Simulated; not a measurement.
CaZnSiH2O5: do the settings matter for the field gradients?

This input was run with an electronic-structure code:

```yaml
crystal:
  lattice:
    - [2.5655, -7.964, 0.0]
    - [2.5655, 7.964, 0.0]
    - [-1.2556165588, 0.0, 5.2746100384]
  atoms:
    - { symbol: Ca, position: [0.9175139417, 0.7739456584, 0.1384741713] }
    - { symbol: Ca, position: [0.7739456584, 0.9175139417, 0.6384741713] }
    - { symbol: Zn, position: [0.7475174854, 0.247338918, -0.0028888347] }
    - { symbol: Zn, position: [0.247338918, 0.7475174854, 0.4971111653] }
    - { symbol: Si, position: [0.6456534156, 0.3703728075, 0.5176724761] }
    - { symbol: Si, position: [0.3703728075, 0.6456534156, 0.0176724761] }
    - { symbol: H, position: [0.0607972959, 0.2273120651, 0.2156683127] }
    - { symbol: H, position: [0.2273120651, 0.0607972959, 0.7156683127] }
    - { symbol: H, position: [0.3045734674, 0.3297045614, 0.3913474767] }
    - { symbol: H, position: [0.3297045614, 0.3045734674, 0.8913474767] }
    - { symbol: O, position: [0.7859135302, 0.4689840482, 0.8181494416] }
    - { symbol: O, position: [0.4689840482, 0.7859135302, 0.3181494416] }
    - { symbol: O, position: [0.6430056485, 0.553671894, 0.4418527135] }
    - { symbol: O, position: [0.553671894, 0.6430056485, 0.9418527135] }
    - { symbol: O, position: [0.0949958817, 0.179468664, 0.3533661932] }
    - { symbol: O, position: [0.179468664, 0.0949958817, 0.8533661932] }
    - { symbol: O, position: [0.8403874197, 0.4248452759, 0.3463635752] }
    - { symbol: O, position: [0.4248452759, 0.8403874197, 0.8463635752] }
    - { symbol: O, position: [0.0353067947, 0.3212912267, 0.9516944744] }
    - { symbol: O, position: [0.3212912267, 0.0353067947, 0.4516944744] }
kpoints:
  mp_grid: { grid: [5, 5, 4] }
scf:
  occupations: { method: fermi_dirac, width: 0.02 }
  max_iter: 80
hamiltonian:
  xc: pbe
  pseudopotentials: { kind: paw }
output:
  forces: true
  stress: true
  populations: true
  efg:
    quadrupole_moments_barn: { Ca: -0.0408, Zn: 0.122, H: 0.00285783, O: -0.02558 }
    contact_densities: true
basis:
  ecutrho_ratio: 2
```

It converged. Of its output the block on the nuclei alone is shown, without the SCF iterations, energies, forces and stress (one atom of each set):

```
--- PAW observables at the nuclei: V_zz in 10²¹ V/m², potentials from the cell's mean, atoms counted from 1 ---
  atom   1  Ca V_zz =    -1.642381   η = 0.8264   by run symmetry: allowed   C_q = +1.6203 MHz
            electrostatic potential = -2214.371243 V   contact ρ = 41253.102673 e/Å³
  atom   3  Zn V_zz =    -3.659940   η = 0.3772   by run symmetry: allowed   C_q = -10.7966 MHz
            electrostatic potential = -3940.986822 V   contact ρ = 166588.139132 e/Å³
  atom   5  Si V_zz =    -1.282650   η = 0.9988   by run symmetry: allowed
            electrostatic potential = -1357.620804 V   contact ρ = 12803.092681 e/Å³
  atom   7  H  V_zz =    +3.019316   η = 0.1089   by run symmetry: allowed   C_q = +0.2086 MHz
            electrostatic potential = -38.432001 V   contact ρ = 2.798026 e/Å³
  atom   9  H  V_zz =    +2.475161   η = 0.1313   by run symmetry: allowed   C_q = +0.1710 MHz
            electrostatic potential = -38.452936 V   contact ρ = 2.679463 e/Å³
  atom  11  O  V_zz =    +5.748248   η = 0.7331   by run symmetry: allowed   C_q = -3.5554 MHz
            electrostatic potential = -621.603210 V   contact ρ = 2155.510683 e/Å³
  atom  13  O  V_zz =    +4.423373   η = 0.5136   by run symmetry: allowed   C_q = -2.7360 MHz
            electrostatic potential = -621.974733 V   contact ρ = 2155.820449 e/Å³
  atom  15  O  V_zz =   -11.226834   η = 0.8141   by run symmetry: allowed   C_q = +6.9440 MHz
            electrostatic potential = -620.299275 V   contact ρ = 2154.452577 e/Å³
  atom  17  O  V_zz =    -6.932262   η = 0.4430   by run symmetry: allowed   C_q = +4.2878 MHz
            electrostatic potential = -620.895185 V   contact ρ = 2155.282251 e/Å³
  atom  19  O  V_zz =    +4.611475   η = 0.5485   by run symmetry: allowed   C_q = -2.8523 MHz
            electrostatic potential = -621.408884 V   contact ρ = 2155.765915 e/Å³
```

Problem. Can these gradients be trusted, and how do they compare with a run on standard settings?

Solution. No. Against the standard input the change is `basis.ecutrho_ratio`: not typed → 2; `scf.max_iter`: not typed → 80. A site carries the number of its first atom; V_zz in 10²¹ V/m².

| site | V_zz standard | η standard | V_zz here | η here |
| --- | --- | --- | --- | --- |
| Ca | -1.66 | 0.82 | -1.64 | 0.83 |
| Zn | -3.62 | 0.40 | -3.66 | 0.38 |
| Si | -1.37 | 0.95 | -1.28 | 1.00 |
| H7 | 2.92 | 0.13 | 3.02 | 0.11 |
| H9 | 2.41 | 0.14 | 2.48 | 0.13 |
| O11 | 5.87 | 0.73 | 5.75 | 0.73 |
| O13 | 4.54 | 0.53 | 4.42 | 0.51 |
| O15 | -11.55 | 0.82 | -11.23 | 0.81 |
| O17 | -7.05 | 0.45 | -6.93 | 0.44 |
| O19 | 4.70 | 0.54 | 4.61 | 0.55 |

The largest change of V_zz is on O15, from -11.55 to -11.23. In per cent, |V_zz| changes by -1 on Ca, +1 on Zn, -6 on Si, +3 on H, -3 to -2 on O (all sites that start above 0.5). New warnings: cutoff below recommended. The changed input holds a density cutoff far too low, so its numbers aren't properties of the crystal.

On the reference run: The lattice is static: at room temperature water may turn and average the couplings of its hydrogen.

Time and hardware: of two timed runs behind this (inputs of 20 atoms), the shorter took 20 s of wall time and the longer 2.3 min, on 4 threads of Intel Xeon Platinum 8259CL (Skylake/Cascade Lake). Launch command: `dft run input.yaml --threads 4 --pin off --max-ram 8192MiB --backend cpu --events-out ev --progress --plain --runs-dir out`. The hosts were shared, and the program was a development build.
